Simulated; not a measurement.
FeSi2 (Linzhiite), 3 atoms in the cell. It takes space group P4/mmm (No. 123, tetragonal). The conventional cell has a = 2.684 Å, b = 2.684 Å, c = 5.128 Å, α = 90.00°, β = 90.00°, γ = 90.00°. Around Fe (site symmetry 4/mmm) lie 8 Si at 2.35 Å and 4 Fe at 2.68 Å. Si (site symmetry 4mm) is surrounded by 4 Fe at 2.35 Å and 5 Si at 2.36 to 2.68 Å. 

```yaml
Program: an electronic-structure code
Task: relaxation of cell and atoms
Functional: PBEsol
Potentials_or_basis: all-electron LAPW, scalar-relativistic
Basis_error_allowed: 0.002 eV/atom
k_mesh: 10 × 10 × 5
Occupations: fermi-dirac, width 0.05 eV
Spin: collinear spin, ferromagnetic start
Starting_moments: "[3.0, 0.0, 0.0] μB"
Target_pressure: 30 GPa
```

Potentials or basis: all-electron LAPW, scalar-relativistic.

Run with:

```sh
$ dft run input.yaml --threads 4 --pin off --max-ram 12288MiB --backend cpu --events-out ev --progress --plain --runs-dir out
```

Hardware: 4 threads of Intel(R) Xeon(R) Platinum 8259CL CPU @ 2.50GHz (Skylake/Cascade Lake), on a shared host.

Q: Estimate the wall time of this run.

A: Wall time 62 s on 4 threads of Intel(R) Xeon(R) Platinum 8259CL CPU @ 2.50GHz (Skylake/Cascade Lake), with other jobs on the host, peak memory 0.65 GiB. Counts: scf iterations 48, plane waves 403, k points 63, bands 26, ion steps 6.
